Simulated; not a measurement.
Relaxed sheet of NiCl2, cell area A = 10.332 Å²:

```xyz
3
Lattice="3.4540 0.0000 0.0000 -1.7270 2.9912 0.0000 0.0000 0.0000 31.2410" Properties=species:S:1:pos:R:3 pbc="T T F"
Cl    0.0000    0.0000   14.3049
Ni    1.7270    0.9971   15.6205
Cl    0.0000    1.9942   16.9362
```

Level of theory: DFT PBE+D3(BJ), scalar-relativistic, plane waves, PAW. Plane waves to 420 eV, a k mesh through Γ of 9×9×1 on the computed 3-atom cell and Gaussian smearing (0.02 eV); collinear spin from starting moments 0.23 1.62 0.23 μB. The sheet is isolated along c (Coulomb cut-off).

Under strain along y with x held, atoms relaxed, stress positive in compression; ΔE is the free energy at this smearing, of which the stress is the derivative:

| strain (%) | σxx (N/m) | σyy (N/m) | ΔE (meV/cell) | thickness (Å) |
| --- | --- | --- | --- | --- |
| -2 | 0.299 | 1.143 | 7.26 | 2.660 |
| +2 | -0.261 | -1.035 | 6.76 | 2.604 |

Q: Which in-plane elastic constants follow from the stresses?

A: Central differences over Δε = 0.04 give C22 = 54.4 N/m from the stress along the strain and C12 = 14.0 N/m from the stress across it. The sheet is hexagonal, so C22 = C11: Poisson's ratio is C12/C11 = 0.26, Young's modulus (C11² − C12²)/C11 = 51 N/m and the shear modulus (C11 − C12)/2 = 20.2 N/m.

Q: Do the energies agree?

A: The second difference [ΔE(−ε) + ΔE(+ε)]/(A·ε²) = (7.26 + 6.76) meV/(10.332 Å² × 0.0004) × 16.02 N/m per eV/Å² = 54.3 N/m should equal C22 = 54.4 N/m; they differ by 0.2 %, so the two routes agree. The stress in compression and in tension differ in size because of the third-order constants.

Q: The unstrained thickness between the outer atoms is 2.631 Å. How does it respond?

A: d ln t/dε = (2.604 − 2.660)/(2.631 × 0.04) = -0.53: the sheet thins as it is stretched, as its bonds turn towards the plane.

Q: The gap on the k mesh is 1.121 eV at −2 %, 1.173 eV unstrained and 1.155 eV at +2 %. What is its slope?

A: On the stretched side -9 meV a percent, on the compressed side 26 meV a percent. The slopes differ in sign or size, which suggests that different band extrema set the gap on the two sides.

The cell holds one magnetic atom, so it can only be ferromagnetic; an antiferromagnetic order may lie lower. An atom lies near a switch of its D3 coefficient C6 between reference coordination numbers, so the dispersion energy changes steeply there and can make or shift the minimum. Semilocal functionals without U can misjudge the magnetic state of such a slab.

Wall time of the runs with 3 atoms in the input, where recorded: PBE+D3(BJ) cell relaxation (2 runs), 81 s to 2.5 min each on 1 to 2 threads; PBE+D3(BJ) relaxation (3 runs), 2.2 to 2.5 min each on 2 threads. They ran on Arm Neoverse V1 (where recorded). Launch command of the longest: `dft run input.yaml --threads 2 --pin off --max-ram 6144MiB --backend cpu --events-out ev --progress --plain --runs-dir out`. The times give a sense of scale, and aren't a controlled comparison. Some hosts were shared with other jobs. The program was a development build.
